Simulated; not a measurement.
# TaC (Fm-3m): notebook

The runs below take TaC through relaxation of cell and atoms, with RPBE+D4, revPBE+D3(BJ), revPBE+D4.

All numbers are computed with an electronic-structure code; they aren't measurements. Logs are shortened: lines on timing, memory, paths and dates and some standing lists are left out, and cuts for length are marked.

## 1. The crystal as given

The structure is cubic, space group Fm-3m (No. 225). Conventional cell: a = 4.446 Å, b = 4.446 Å, c = 4.446 Å, α = 90.00°, β = 90.00°, γ = 90.00°. Ta (site symmetry m-3m) has 6 C at 2.22 Å as nearest neighbours. C (site symmetry m-3m) has 6 Ta at 2.22 Å as nearest neighbours.

## 2. Relaxation of cell and atoms, RPBE+D4

Input file input.yaml:

```yaml
crystal:
  lattice:
    - [0.0, 2.223, 2.223]
    - [2.223, 0.0, 2.223]
    - [2.223, 2.223, 0.0]
  atoms:
    - { symbol: Ta, position: [0.0, 0.0, 0.0] }
    - { symbol: C, position: [0.5, 0.5, 0.5] }
hamiltonian:
  xc: rpbe
  pseudopotentials: { kind: paw }
  dispersion: d4
kpoints:
  mp_grid: { grid: [10, 10, 10] }
scf:
  occupations: { method: fermi_dirac, width: 0.05 }
output:
  forces: true
  stress: true
relax:
  f_tol: 0.01
  max_steps: 40
  cell: { stress_tol: 0.05 }
```

Potentials or basis: built-in PAW.

The run is started by

```sh
> dft run input.yaml --threads 2 --pin off --max-ram 5632MiB --backend cpu --events-out ev --progress --plain --runs-dir out
```

Output:

```text
Warning: RAYON_NUM_THREADS=2 ignored (pool sized by the plan → 2); use --threads N
Engine: dft, aarch64-unknown-linux-gnu
Pseudopotentials: kind: paw
Pseudopotential: Ta, paw, valence charge 13, recommended cutoff 420 eV (normal), Ta.paw
Pseudopotential: C, paw, valence charge 4, recommended cutoff 420 eV (normal), C.paw
Functional definition: RPBE
  parameter kappa = 0.804
  parameter beta = 0.06672455060314922
  exchange = rpbe_x(kappa = kappa, mu = beta*pi^2/3)
  correlation = pbe_c(beta = beta)
Crystal: 2 atoms, lattice volume = 21.971 Å³
Basis set: ecut = 420 eV, 411 PW (Γ), exchange–correlation on 48×48×48 points (8 copies of the dense FFT grid, shifted against one another)
Bands: 13, of which v1, the nominal top of the filled ones, is band 9 counted from 1 (8 counted from 0)
Symmetry: 48 space group operations
Space group: Fm-3m (ITA 225), of the structure as read, at distance tolerance 2.8e-5 Å
k-points: 47 of 1000
Non-local potential: Ta, projectors of the file, l = 0: 3, l = 1: 2, l = 2: 2, l = 3: 1
Non-local potential: C, projectors of the file, l = 0: 2, l = 1: 2, l = 2: 1
PAW form: soft (Blöchl's): semilocal exchange-correlation on the pseudo side does not see the compensation charge
PAW frozen core: Ta, regenerated for the run's functional, and the local potential with it (the file was generated under x = pbe(κ = 0.804, μ = 0.2195149727645171), c = pbe(β = 0.06672455060314922))
PAW frozen core: C, regenerated for the run's functional, and the local potential with it (the file was generated under x = pbe(κ = 0.804, μ = 0.2195149727645171), c = pbe(β = 0.06672455060314922))
PAW one-centre angular grid: Ta, 590 points (default); XC on 64 Gauss nodes
PAW one-centre angular grid: C, 110 points (default); XC on 64 Gauss nodes
Initial density: superposition of atomic densities (neutral atoms: chi_scale 0, normalization atom), corrected by the library's trained network
Initial wavefunctions: pseudopotential atomic-orbital guess
Functional: x = rpbe, c = pbe(β = 0.06672455060314922)
SCF iter   1: F=—  HF=-10199.295878 eV  |F-HF|=—  |Δ(HF+E_count)|=         —  Δρ=2.90e-3  dr2=6.26e-4  ethr=1.77e-3  ⟨swp⟩=6.0  Hψ=3246  notcnv=0
preconditioner: auto → none  [insulator: Δε(μ)=0.192 eV  Ē_g=10.415 eV  σ=0.050 eV  W_gap=0.63  n_scr=8 (ndim 8)  ℏωp=23.8 eV  f_vac=0.000  D(μ)=0.27/eV (n_scr^D=0)  ε∞_Penn≈6.2]
SCF iter   2: F=—  HF=-10199.296153 eV  |F-HF|=—  |Δ(HF+E_count)|=   2.76e-4  Δρ=1.43e-3  dr2=1.62e-4  ethr=3.68e-6  ⟨swp⟩=2.5  Hψ=1342  notcnv=0
SCF iter   3: F=—  HF=-10199.296248 eV  |F-HF|=—  |Δ(HF+E_count)|=   9.43e-5  Δρ=1.88e-4  dr2=4.79e-6  ethr=9.54e-7  ⟨swp⟩=2.2  Hψ=980  notcnv=0
SCF iter   4: F=—  HF=-10199.296249 eV  |F-HF|=—  |Δ(HF+E_count)|=   1.48e-6  Δρ=4.12e-5  dr2=1.09e-7  ethr=2.82e-8  ⟨swp⟩=2.1  Hψ=958  notcnv=0
iter 5 did not close the SCF: its close was put off for the readings that it lacked (scf_convergence_deferred on its scf_iter line)
SCF iter   5: F=-10199.296249 eV  HF=-10199.296249 eV  |F-HF|=1.84e-9  |Δ(HF+E_count)|=   5.65e-8  Δρ=5.68e-6  dr2=1.56e-9  ethr=6.41e-10  ⟨swp⟩=2.1  Hψ=990  notcnv=0
SCF iter   6: F=-10199.296249 eV  HF=-10199.296249 eV  |F-HF|=1.64e-11  |Δ(HF+E_count)|=   2.05e-9  Δρ=6.67e-7  dr2=3.71e-11  ethr=9.20e-12  ⟨swp⟩=1.4  Hψ=1659  notcnv=0
SCF 1 converged in 6 iterations: F = -10199.296249 eV  dr2 = 3.71e-11
relax step   1: F+E_penalty+E_count = -10199.29624922 eV  Δ(F+E_penalty+E_count) = +0.000e0 eV  max|allowed force component| = 2.465e-30 eV/Å  Δτ_max = 0.0000 Å  P = +1.896 GPa  Ω = 21.971 Å³  (6 SCF iters, dr2 threshold 1.00e-7 eV, accepted)
Crystal: 2 atoms, lattice volume = 22.163 Å³
Initial density: handed on by an earlier stage of this run
Initial wavefunctions: those handed on with the density
iter 1 solved again at ethr=4.31e-6 eV; its pass at ethr=3.10e-3 eV (dr2=7.32e-4 eV) is discarded
SCF iter   1: F=—  HF=-10199.296600 eV  |F-HF|=—  |Δ(HF+E_count)|=         —  Δρ=1.65e-3  dr2=7.20e-4  ethr=4.31e-6  ⟨swp⟩=2.7  Hψ=3867  notcnv=0
preconditioner: auto → none  [insulator: Δε(μ)=0.194 eV  Ē_g=10.329 eV  σ=0.050 eV  W_gap=0.63  n_scr=8 (ndim 8)  ℏωp=23.7 eV  f_vac=0.000  D(μ)=0.26/eV (n_scr^D=0)  ε∞_Penn≈6.2]
SCF iter   2: F=—  HF=-10199.296444 eV  |F-HF|=—  |Δ(HF+E_count)|=   1.56e-4  Δρ=5.38e-4  dr2=8.21e-5  ethr=4.24e-6  ⟨swp⟩=2.0  Hψ=710  notcnv=0
SCF iter   3: F=—  HF=-10199.296422 eV  |F-HF|=—  |Δ(HF+E_count)|=   2.14e-5  Δρ=8.73e-5  dr2=1.56e-6  ethr=4.83e-7  ⟨swp⟩=2.0  Hψ=712  notcnv=0
iter 4 did not close the SCF: its close was put off for the readings that it lacked (scf_convergence_deferred on its scf_iter line)
SCF iter   4: F=-10199.296422 eV  HF=-10199.296422 eV  |F-HF|=4.88e-9  |Δ(HF+E_count)|=   1.04e-7  Δρ=1.44e-5  dr2=3.28e-8  ethr=9.20e-9  ⟨swp⟩=2.0  Hψ=763  notcnv=0
iter 5 did not close the SCF: its close was put off for the readings that it lacked (scf_convergence_deferred on its scf_iter line)
SCF iter   5: F=-10199.296422 eV  HF=-10199.296422 eV  |F-HF|=4.13e-10  |Δ(HF+E_count)|=  6.48e-10  Δρ=2.16e-6  dr2=9.77e-10  ethr=1.93e-10  ⟨swp⟩=2.1  Hψ=963  notcnv=0
SCF iter   6: F=-10199.296422 eV  HF=-10199.296422 eV  |F-HF|=4.91e-11  |Δ(HF+E_count)|=  1.06e-10  Δρ=5.55e-7  dr2=6.42e-11  ethr=5.75e-12  ⟨swp⟩=1.0  Hψ=1617  notcnv=0
SCF 2 converged in 6 iterations: F = -10199.296422 eV  dr2 = 6.42e-11
relax step   2: F+E_penalty+E_count = -10199.29642223 eV  Δ(F+E_penalty+E_count) = -1.730e-4 eV  max|allowed force component| = 7.560e-31 eV/Å  Δτ_max = 0.0000 Å  P = -1.015 GPa  Ω = 22.163 Å³  energy of the carried Pulay correction = -3.416e-4 eV  (6 SCF iters, dr2 threshold 2.00e-7 eV, accepted)
Crystal: 2 atoms, lattice volume = 22.096 Å³
iter 1 solved again at ethr=5.18e-7 eV; its pass at ethr=3.10e-3 eV (dr2=8.80e-5 eV) is discarded
SCF iter   1: F=—  HF=-10199.296779 eV  |F-HF|=—  |Δ(HF+E_count)|=         —  Δρ=5.74e-4  dr2=8.66e-5  ethr=5.18e-7  ⟨swp⟩=2.8  Hψ=3870  notcnv=0
preconditioner: auto → none  [insulator: Δε(μ)=0.189 eV  Ē_g=10.365 eV  σ=0.050 eV  W_gap=0.62  n_scr=8 (ndim 8)  ℏωp=23.7 eV  f_vac=0.000  D(μ)=0.27/eV (n_scr^D=0)  ε∞_Penn≈6.2]
SCF iter   2: F=—  HF=-10199.296760 eV  |F-HF|=—  |Δ(HF+E_count)|=   1.86e-5  Δρ=1.87e-4  dr2=9.88e-6  ethr=5.09e-7  ⟨swp⟩=2.0  Hψ=717  notcnv=0
iter 3 did not close the SCF: its close was put off for the readings that it lacked (scf_convergence_deferred on its scf_iter line)
SCF iter   3: F=-10199.296758 eV  HF=-10199.296758 eV  |F-HF|=8.55e-8  |Δ(HF+E_count)|=   2.46e-6  Δρ=3.08e-5  dr2=1.96e-7  ethr=5.81e-8  ⟨swp⟩=2.0  Hψ=713  notcnv=0
iter 4 did not close the SCF: its close was put off for the readings that it lacked (scf_convergence_deferred on its scf_iter line)
SCF iter   4: F=-10199.296758 eV  HF=-10199.296758 eV  |F-HF|=7.06e-10  |Δ(HF+E_count)|=   1.43e-8  Δρ=5.09e-6  dr2=4.10e-9  ethr=1.15e-9  ⟨swp⟩=2.0  Hψ=762  notcnv=0
iter 5 did not close the SCF: its close was put off for the readings that it lacked (scf_convergence_deferred on its scf_iter line)
SCF iter   5: F=-10199.296758 eV  HF=-10199.296758 eV  |F-HF|=4.91e-11  |Δ(HF+E_count)|=  3.82e-11  Δρ=7.50e-7  dr2=1.19e-10  ethr=2.41e-11  ⟨swp⟩=2.1  Hψ=962  notcnv=0
SCF iter   6: F=-10199.296758 eV  HF=-10199.296758 eV  |F-HF|=1.82e-12  |Δ(HF+E_count)|=  7.28e-12  Δρ=2.00e-7  dr2=8.39e-12  ethr=1.00e-12  ⟨swp⟩=1.0  Hψ=1587  notcnv=0
SCF 3 converged in 6 iterations: F = -10199.296758 eV  dr2 = 8.39e-12
relax step   3: F+E_penalty+E_count = -10199.29675768 eV  Δ(F+E_penalty+E_count) = -3.354e-4 eV  max|allowed force component| = 1.381e-30 eV/Å  Δτ_max = 0.0000 Å  P = -0.009 GPa  Ω = 22.096 Å³  energy of the carried Pulay correction = -2.221e-4 eV  (6 SCF iters, dr2 threshold 2.00e-7 eV, accepted)
Initial wavefunctions: pseudopotential atomic-orbital guess (no wavefunctions were taken with the density)
iter 1 solved again at ethr=6.45e-8 eV; its pass at ethr=3.10e-3 eV (dr2=1.10e-5 eV) is discarded
SCF iter   1: F=—  HF=-10199.297047 eV  |F-HF|=—  |Δ(HF+E_count)|=         —  Δρ=2.96e-5  dr2=3.19e-8  ethr=6.45e-8  ⟨swp⟩=3.2  Hψ=4871  notcnv=0
preconditioner: auto → none  [insulator: Δε(μ)=0.190 eV  Ē_g=10.363 eV  σ=0.050 eV  W_gap=0.62  n_scr=8 (ndim 8)  ℏωp=23.7 eV  f_vac=0.000  D(μ)=0.27/eV (n_scr^D=0)  ε∞_Penn≈6.2]
SCF iter   2: F=—  HF=-10199.297048 eV  |F-HF|=—  |Δ(HF+E_count)|=   1.07e-6  Δρ=1.46e-5  dr2=6.56e-9  ethr=1.88e-10  ⟨swp⟩=2.1  Hψ=863  notcnv=0
SCF iter   3: F=—  HF=-10199.297048 eV  |F-HF|=—  |Δ(HF+E_count)|=   1.66e-8  Δρ=1.33e-6  dr2=1.35e-10  ethr=3.86e-11  ⟨swp⟩=2.3  Hψ=917  notcnv=0
iter 4 did not close the SCF: its close was put off for the readings that it lacked (scf_convergence_deferred on its scf_iter line)
SCF iter   4: F=-10199.297048 eV  HF=-10199.297048 eV  |F-HF|=0.00e0  |Δ(HF+E_count)|=  1.11e-10  Δρ=1.85e-7  dr2=6.82e-12  ethr=1.00e-12  ⟨swp⟩=2.2  Hψ=853  notcnv=0
iter 5 did not close the SCF: its close was put off for the readings that it lacked (scf_convergence_deferred on its scf_iter line)
SCF iter   5: F=-10199.297048 eV  HF=-10199.297048 eV  |F-HF|=3.64e-12  |Δ(HF+E_count)|=  5.46e-12  Δρ=3.21e-8  dr2=2.47e-13  ethr=1.00e-12  ⟨swp⟩=1.0  Hψ=611  notcnv=0
iter 6 did not close the SCF: its close was put off for the readings that it lacked (scf_convergence_deferred on its scf_iter line)
SCF iter   6: F=-10199.297048 eV  HF=-10199.297048 eV  |F-HF|=1.82e-12  |Δ(HF+E_count)|=  5.46e-12  Δρ=2.62e-9  dr2=7.40e-16  ethr=1.00e-12  ⟨swp⟩=1.0  Hψ=611  notcnv=0
iter 7 did not close the SCF: its close was put off for the readings that it lacked (scf_convergence_deferred on its scf_iter line)
SCF iter   7: F=-10199.297048 eV  HF=-10199.297048 eV  |F-HF|=1.82e-12  |Δ(HF+E_count)|=    0.00e0  Δρ=1.11e-9  dr2=2.15e-16  ethr=1.00e-12  ⟨swp⟩=1.0  Hψ=611  notcnv=0
SCF iter   8: F=-10199.297048 eV  HF=-10199.297048 eV  |F-HF|=7.28e-12  |Δ(HF+E_count)|=  7.28e-12  Δρ=1.36e-10  dr2=1.45e-18  ethr=1.00e-12  ⟨swp⟩=2.2  Hψ=1614  notcnv=0
SCF 4 converged in 8 iterations: F = -10199.297048 eV  dr2 = 1.45e-18
relax step   4: F+E_penalty+E_count = -10199.29704830 eV  Δ(F+E_penalty+E_count) = -2.906e-4 eV  max|allowed force component| = 1.150e-30 eV/Å  Δτ_max = 0.0000 Å  P = +0.006 GPa  Ω = 22.096 Å³  stress off target by 5.64e-3 GPa  SCF on the basis re-selected at this cell (its energy is not comparable with the rows above)  (8 SCF iters)
basis re-selected at this cell: Δ(F+E_penalty+E_count) = -2.906e-4 eV, ΔP = +0.015 GPa vs the last step (what re-selecting the basis moved, of the pressure what is left beyond the Pulay correction that the steps carried, after the strain that the cell walked since its last selection, with what the two solves' SCF thresholds leave and, on support functions, any second-order correction that the steps lacked; it is no measure of the basis error at this ecutwfc). This SCF's stress stands 5.64e-3 GPa from its target on what of the cell is left free (relax.cell.stress_tol is 5.00e-2 GPa) and its largest allowed force component is 1.15e-30 eV/Å (relax.f_tol is 1.00e-2 eV/Å): within both
SCF converged after 8 iterations
Free energy (F): -10199.297048 eV
Harris-Foulkes:  -10199.297048 eV  (|F-HF|=7.28e-12)
Internal energy: -10199.294563 eV  (E = F + TS)
E sigma→0 (E₀):  -10199.295805 eV
Entropy (-TS):   -0.002486 eV (-1.243 meV/atom)
Fermi energy:    20.104758 eV
--- Per-component energies (eV) ---
  E_band       = -62.690765
  E_kinetic    = 457.373920
  E_local      = -550.814676  (includes V_loc(G=0)·N_el)
  E_nonlocal   = 39.545747
  E_hartree    = 187.942443
  E_xc         = -268.656392
  E_vxc        = -265.923818  (∫ρ·V_xc dr)
  E_paw        = -8509.346791  (= ΣΔE_a)
  E_vpaw       = -118.756971  (= ΣTr[D̂ρ^β])
  E_aug_tail   = 0.000148  (compensation charges beyond the density's cutoff)
  E_ewald      = -1554.163354
  E_disp       = -1.132966  (pairwise vdW)
  E_core_change = -0.042641  (= ΣΔE_core)
  E_smearing   = -0.002486  (= −TS)
  E_closure    = -0.000000  (closes the sum)
  Σ components = -10199.297048   (vs F -10199.297048, Δ=0.00e0)
--- Forces (eV/Å), atoms counted from 1 ---
  atom   1  Ta    -0.00000000     0.00000000     0.00000000
  atom   2  C      0.00000000    -0.00000000    -0.00000000
  max |Σ_I F_I| component: 2.17e-30 eV/Å
--- Stress (GPa, compression-positive) ---
        0.005641      -0.000000      -0.000000
       -0.000000       0.005641      -0.000000
       -0.000000       0.000000       0.005641
  P = ⅓ Tr σ = 0.0056 GPa (0.056 kbar)
--- Relaxed structure (3 steps of the walk, 3 accepted, 1 SCFs on fresh bases) ---
  F+E_penalty+E_count = -10199.29704830 eV   max|allowed force component| = 1.150e-30 eV/Å   (the final SCF, on the basis selected at the relaxed cell)
  cell:  # Å, volume = 22.0956 Å³
    - [4.967987732073201e-34, 2.2271976127606226, 2.2271976127606226]
    - [2.2271976127606226, 6.623983642764268e-34, 2.2271976127606226]
    - [2.2271976127606226, 2.2271976127606226, 2.9298389189149645e-34]
  atoms:
    - { symbol: Ta, position: [-1.579311648427544e-36, 1.466503673539732e-36, 5.301974819722514e-36] }
    - { symbol: C, position: [0.5, 0.5, 0.5] }
```

It took 2.7 s on 2 threads of Arm Neoverse V2, shared host; peak memory 0.28 GiB.

What came out:

* Free energy: -10199.2970 eV
* Relaxed volume: 11.05 Å³/atom
* Relaxed cell: a = 3.150 Å, b = 3.150 Å, c = 3.150 Å, α = 60.00°, β = 60.00°, γ = 60.00°
* Space group after relaxing (to 0.05 Å): Fm-3m (No. 225)
* Energy gained by relaxing: 0.4 meV/atom
* Ionic steps: 4
* Pressure after relaxing: 0.0 GPa

Step by step:
| step | energy change (eV) | largest force (eV/Å) | volume (Å³) |
| --- | --- | --- | --- |
| 1 | 0.0000 | 0.0000 | 21.97 |
| 2 | -0.0002 | 0.0000 | 22.16 |
| 3 | -0.0005 | 0.0000 | 22.10 |
| 4 | -0.0008 | 0.0000 | 22.10 |

Final structure:
```
Ta C
1.0
     0.00000    2.22720    2.22720
     2.22720    0.00000    2.22720
     2.22720    2.22720    0.00000
Ta C
1 1
Direct
  0.00000 0.00000 0.00000
  0.50000 0.50000 0.50000
```

Caveat: the plane-wave basis is chosen anew once the cell has moved, so the energies of steps on either side of that aren't comparable; the PAW data sets come from PBE, with cores solved anew for the run's functional, which leaves a small shift of forces and pressure. Zero-point motion and thermal expansion aren't in these numbers.

## 3. Relaxation of cell and atoms, revPBE+D3(BJ)

input.yaml, as its differences from that of step 2:

```diff
@@ -9,5 +9,5 @@
 hamiltonian:
-  xc: rpbe
+  xc: revpbe
   pseudopotentials: { kind: paw }
-  dispersion: d4
+  dispersion: d3bj
 kpoints:
```

Potentials or basis: built-in PAW.

The run is started by

```sh
> dft run input.yaml --threads 2 --pin off --max-ram 5632MiB --backend cpu --events-out ev --progress --plain --runs-dir out
```

Wall time 2.9 s (2 threads of Arm Neoverse V2, shared host); peak memory 0.28 GiB.

The run converged. Its results:

```yaml
Free_energy: -10195.9232 eV
Relaxed_volume: 10.87 Å³/atom
Relaxed_cell: a = 3.133 Å, b = 3.133 Å, c = 3.133 Å, α = 60.00°, β = 60.00°, γ = 60.00°
Space_group_after_relaxing_to_0.05_Å: Fm-3m (No. 225)
Energy_gained_by_relaxing: 1.2 meV/atom
Ionic_steps: 6
Pressure_after_relaxing: 0.0 GPa
```

The path:
```
step  energy change (eV)  largest force (eV/Å)  volume (Å³)
   1              0.0000                0.0000        21.97
   2             -0.0023                0.0000        21.62
   3             -0.0029                0.0000        21.75
   4             -0.0025                0.0000        21.75
   5             -0.0025                0.0000        21.75
   6             -0.0025                0.0000        21.75
```

Final structure:
```
CELL_PARAMETERS angstrom
0.00000 2.21538 2.21538
2.21538 0.00000 2.21538
2.21538 2.21538 0.00000
ATOMIC_POSITIONS crystal
Ta 0.00000 0.00000 0.00000
C 0.50000 0.50000 0.50000
```

Caveat: the plane-wave basis is chosen anew once the cell has moved, so the energies of steps on either side of that aren't comparable; the PAW data sets come from PBE, with cores solved anew for the run's functional, which leaves a small shift of forces and pressure. Spin-orbit coupling is left out, which matters for the levels of Ta.

## 4. Relaxation of cell and atoms, revPBE+D4

input.yaml, as its differences from that of step 3:

```diff
@@ -11,3 +11,3 @@
   pseudopotentials: { kind: paw }
-  dispersion: d3bj
+  dispersion: d4
 kpoints:
@@ -19,2 +19,6 @@
   stress: true
+  write_density: true
+  write_potential: true
+  elf: true
+  volumetric_format: npy
 relax:
```

The run is started by

```sh
> dft run input.yaml --threads 2 --pin off --max-ram 5632MiB --backend cpu --events-out ev --progress --plain --runs-dir out
```

Run time: 2.9 s. Hardware: 2 threads of Arm Neoverse V2, shared host; peak memory 0.29 GiB.

Results (log left out):

```yaml
Free_energy: -10195.2131 eV
Relaxed_volume: 11.04 Å³/atom
Relaxed_cell: a = 3.149 Å, b = 3.149 Å, c = 3.149 Å, α = 60.00°, β = 60.00°, γ = 60.00°
Space_group_after_relaxing_to_0.05_Å: Fm-3m (No. 225)
Energy_gained_by_relaxing: 0.3 meV/atom
Ionic_steps: 4
Pressure_after_relaxing: 0.0 GPa
Band_gap_on_the_k_mesh: none (metal or under the smearing width)
```

Step by step:
| step | energy change (eV) | largest force (eV/Å) | volume (Å³) |
| --- | --- | --- | --- |
| 1 | 0.0000 | 0.0000 | 21.97 |
| 2 | -0.0001 | 0.0000 | 22.14 |
| 3 | -0.0003 | 0.0000 | 22.08 |
| 4 | -0.0005 | 0.0000 | 22.08 |

Final structure:
```
Ta C
1.0
     0.00000    2.22660    2.22660
     2.22660    0.00000    2.22660
     2.22660    2.22660    0.00000
Ta C
1 1
Direct
  0.00000 0.00000 0.00000
  0.50000 0.50000 0.50000
```

Levels at points of the mesh, in eV from the Fermi level:
| k point | band 7 | band 8 | band 9 | band 10 | band 11 | band 12 |
| --- | --- | --- | --- | --- | --- | --- |
| (0.00, 0.00, 0.00) | -1.28 | -1.28 | -0.46 | -0.46 | -0.46 | 0.71 |
| (0.00, 0.00, -0.50) | -5.46 | -5.46 | 2.79 | 2.79 | 3.77 | 5.36 |
| (0.00, -0.50, -0.50) | -4.51 | -1.75 | -1.75 | 2.67 | 4.17 | 4.17 |

Caveat: the plane-wave basis is chosen anew once the cell has moved, so the energies of steps on either side of that aren't comparable; pairwise dispersion overbinds metals, which lowers pressure and volume; the PAW data sets come from PBE, with cores solved anew for the run's functional, which leaves a small shift of forces and pressure.

## 5. Summary

| level | pressure (GPa) | relaxed volume (Å³/atom) |
| --- | --- | --- |
| RPBE+D4 | 0.0 | 11.05 |
| revPBE+D3(BJ) | 0.0 | 10.87 |
| revPBE+D4 | 0.0 | 11.04 |

Alike in all rows: task relaxation of cell and atoms; potentials or basis built-in PAW; no spin polarisation; cell relaxed; k mesh 10 × 10 × 10; cutoff (eV) 420; smearing fermi-dirac 0.05 eV.

Caveats: the plane-wave basis is chosen anew once the cell has moved, so the energies of steps on either side of that aren't comparable; the PAW data sets come from PBE, with cores solved anew for the run's functional, which leaves a small shift of forces and pressure; pairwise dispersion overbinds metals, which lowers pressure and volume (some runs).

Total energies depend on the potentials used, so only differences within one code and one set of settings carry meaning.
